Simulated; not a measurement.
**HfOs**

```xyz
2
Lattice="3.2435 0.0000 0.0000 0.0000 3.2435 0.0000 0.0000 0.0000 3.2435" Properties=species:S:1:pos:R:3 pbc="T T T"
Hf    0.0000    0.0000    0.0000
Os    1.6217    1.6217    1.6217
```

Atoms are numbered in the order listed.

Conventional cell: a = 3.243 Å, b = 3.243 Å, c = 3.243 Å, α = 90.00°, β = 90.00°, γ = 90.00°. Around Hf (atom 1) lie 8 Os at 2.81 Å. Around Os (atom 2) lie 8 Hf at 2.81 Å.

Structure from Materials Project entry mp-11452 (possibly hypothetical), not relaxed further.

No spin–orbit coupling, which matters for the heavy atoms here.

Methods: DFT, PBE, all-electron LAPW, scalar-relativistic; DFT, PBE, PAW with the program's default frozen-core files, scalar-relativistic.

For LAPW: a Γ-centred 10×10×10 k mesh, Fermi–Dirac smearing of 0.08 eV, basis error target 0.25 meV/atom, no spin polarisation. PAW takes a cutoff of 420 eV at this cell. The runs share mesh, smearing and spin set-up. Values come from LAPW unless marked.

```
Pressure at this cell                                                                                                  : 3.37 GPa
Band gap                                                                                                               : none: bands cross the Fermi level, a metal
Density of states at the Fermi level (0.2 eV bin)                                                                      : 0.28 states/eV per cell
Löwdin charges (with 0.22 e of the cell spilling out of the atomic basis, so their sizes and signs hang on that basis) : Hf1 0.08, Os2 0.14 e
Bader charges (from the PAW run)                                                                                       : Hf1 +1.57, Os2 -1.57 e
Volume per atom                                                                                                        : 115.1 bohr³
```

Of two timed runs behind this (inputs of 2 atoms), the shorter took 17 s of wall time and the longer 55 s, on one thread (processor not recorded). Launch command: `dft run input.yaml --threads 1 --pin off --max-ram 2048MiB --backend cpu --events-out ev --progress --plain --runs-dir out`. The program was a development build.
